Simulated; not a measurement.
AgO: a run of the program with trial settings.

```yaml
crystal:
  lattice:
    - [0.0, 2.408, 2.408]
    - [2.408, 0.0, 2.408]
    - [2.408, 2.408, 0.0]
  atoms:
    - { symbol: Ag, position: [0.0, 0.0, 0.0] }
    - { symbol: O, position: [0.75, 0.75, 0.75] }
basis:
  ecutwfc: 420
kpoints:
  mp_grid: { grid: [6, 6, 6] }
hamiltonian:
  xc: pbe
scf:
  occupations: { method: cold, width: 0.0052 }
output:
  forces: true
  stress: true
  eigenvalues: true
```

Command:

```bash
dft run input.yaml --threads 1 --pin off --max-ram 1331MiB --backend cpu --events-out ev --progress --plain --runs-dir out
```

Output, shortened (HF is the Harris–Foulkes energy, dr2 the density residual in eV):

```text
Pseudopotential: Ag, paw, valence charge 19, recommended cutoff 420 eV (normal)
Pseudopotential: O, paw, valence charge 6, recommended cutoff 420 eV (normal)
Crystal: 2 atoms, lattice volume = 27.925 Å³
Basis set: ecut = 420 eV, 537 PW (Γ), exchange–correlation on 48×48×48 points (8 copies of the dense FFT grid, shifted against one another)
Bands: 17, of which v1, the nominal top of the filled ones, is band 13 counted from 1 (12 counted from 0)
Symmetry: 24 space group operations
Space group: F-43m (ITA 216), of the structure as read, at distance tolerance 3.0e-5 Å
k-points: 16 of 216 (time reversal used)
Initial density: superposition of atomic densities, corrected by the library's trained network
SCF iter   1: HF=-8154.859617 eV  Δρ=2.30e-3  dr2=8.40e-4
SCF iter   2: HF=-8154.860895 eV  S|Δr|=    0.00e0  Δρ=7.14e-4  dr2=1.66e-4
SCF iter   3: HF=-8154.861003 eV  S|Δr|=    0.00e0  Δρ=6.27e-4  dr2=1.18e-4
SCF iter   4: HF=-8154.861009 eV  S|Δr|=    0.00e0  Δρ=4.19e-4  dr2=5.44e-5
SCF iter   5: HF=-8154.861100 eV  S|Δr|=    0.00e0  Δρ=3.06e-4  dr2=2.81e-5
SCF iter   6: HF=-8154.861095 eV  S|Δr|=    0.00e0  Δρ=1.57e-4  dr2=7.18e-6
SCF iter   7: HF=-8154.861096 eV  S|Δr|=    0.00e0  Δρ=2.56e-5  dr2=1.77e-7
SCF iter   8: F=-8154.861096 eV  HF=-8154.861096 eV  S|Δr|=    0.00e0  Δρ=5.85e-6  dr2=1.06e-8
SCF 1 converged in 8 iterations: F = -8154.861096 eV  dr2 = 1.06e-8
SCF converged after 8 iterations
Stability not checked: this state was not tested for a lower state beside it, because cold or Methfessel-Paxton smearing, or corrected tetrahedra, fill the levels in a way that the test cannot read (fill_not_monotonic; see scf.lower_state_search)
Free energy (F): -8154.861096 eV
E sigma→0 (E₀):  -8154.861092 eV
Entropy (-TS):   -0.000012 eV (-0.006 meV/atom)
Fermi energy:    11.297529 eV
--- Forces (eV/Å), atoms counted from 1 ---
  atom   1  Ag     0.00000000    -0.00000000     0.00000000
  atom   2  O     -0.00000000     0.00000000    -0.00000000
--- Stress (GPa, compression-positive) ---
       17.856344      -0.000000       0.000000
       -0.000000      17.856344      -0.000000
        0.000000      -0.000000      17.856344
  P = ⅓ Tr σ = 17.8563 GPa (178.563 kbar)
```

These settings were drawn at random to show what each does; none of the numbers is a converged property of the crystal.

Cost: of two timed runs behind this (PBE single point; inputs of 2 atoms), the shorter took 1.8 s of wall time and the longer 2.2 s, on one thread (processor not recorded). The program was a development build.
